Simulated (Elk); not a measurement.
**Zn: equation of state with PBE**

Crystal: Zn.

```
Zn
1.0
     0.00000    1.96478    1.96478
     1.96478    0.00000    1.96478
     1.96478    1.96478    0.00000
Zn
1
Direct
  0.00000 0.00000 0.00000
```

This isn't the form of Zn at room conditions, which is hcp.

* Program: Elk 11.2.3 (patched build)
* Task: equation of state
* Functional: PBE
* Potentials or basis: APW+lo converged
* rgkmax: 10
* k mesh: 12 × 12 × 12
* Occupations: fermi-dirac, width 0.05 eV
* Spin: no spin polarisation
* Muffin-tin radii: Zn 2.4 bohr
* gmaxvr: 20
* lmaxapw: 10
* lmaxo: 8
* nrmtscf: 1.5
* nxlo: 2
* lorbcnd: yes
* nempty: 8
* epspot: 1e-06
* epsengy: 1e-05
* maxscl: 120
* tforce: yes

```yaml
Equilibrium_volume: 15.13 Å³/atom
Bulk_modulus: 68 GPa
Pressure_derivative_of_the_bulk_modulus: 5.5
```

Energy against volume, from the lowest point:
| volume (Å³/atom) | energy (meV/atom) |
| --- | --- |
| 14.259 | 11.89 |
| 14.563 | 4.79 |
| 14.866 | 0.95 |
| 15.169 | 0.00 |
| 15.473 | 1.59 |
| 15.776 | 5.36 |
| 16.080 | 11.11 |

All runs of the series together: 80 s on 4 threads of Arm Neoverse V1, on a shared host.
